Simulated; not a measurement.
# ZrPbO3: random displacements

All numbers below come from DFT r2SCAN, scalar-relativistic, plane waves, PAW. Cutoff 500 eV, Γ-centred 6×6×6 k-points, Gaussian smearing of 0.05 eV. Spin–orbit coupling is left out, which matters for the heavy elements here. No spin polarisation. Energies are free energies at this smearing, counted from the undisturbed cell; pressure is positive in compression.

The undisturbed cell (as given, not relaxed at this level, and it needn't be the usual structure):

```
Zr Pb O
1.0
     4.20893    0.00000    0.00000
     0.00000    4.20893    0.00000
     0.00000    0.00000    4.20893
Zr Pb O
1 1 3
Direct
  0.00000 0.00000 0.00000
  0.50000 0.50000 0.50000
  0.50000 0.00000 0.00000
  0.00000 0.00000 0.50000
  0.00000 0.50000 0.00000
```

After a displacement of all atoms with no net shift, the run gives ΔE = 13.3 meV/atom; stress (xx, yy, zz, yz, xz, xy; compression positive) (-5.68, -5.36, -3.11, -0.04, -0.04, 0.01) GPa; gap on the mesh 2.68 eV.

| atom | Fx (eV/Å) | Fy | Fz |
| --- | --- | --- | --- |
| Zr1 | 0.088 | -0.050 | -1.195 |
| Pb2 | -0.035 | 0.223 | 0.289 |
| O3 | 0.098 | 0.019 | 0.019 |
| O4 | -0.057 | -0.006 | 0.901 |
| O5 | -0.093 | -0.186 | -0.016 |

Task: Which displacements (Å, in the unstrained cell) and strain were applied?

Result:
| atom | ux | uy | uz |
| --- | --- | --- | --- |
| Zr1 | -0.01 | 0.02 | 0.10 |
| Pb2 | 0.02 | 0.03 | -0.02 |
| O3 | -0.01 | -0.04 | -0.04 |
| O4 | -0.02 | -0.02 | -0.03 |
| O5 | 0.02 | 0.01 | -0.01 |
The cell is not strained.

Symmetry holds off the tilts and polar distortions that many cubic perovskites undergo.

Cost: 1 run of about 0.35 core-minutes, on Intel Xeon 6975P-C (Granite Rapids) (shared hosts).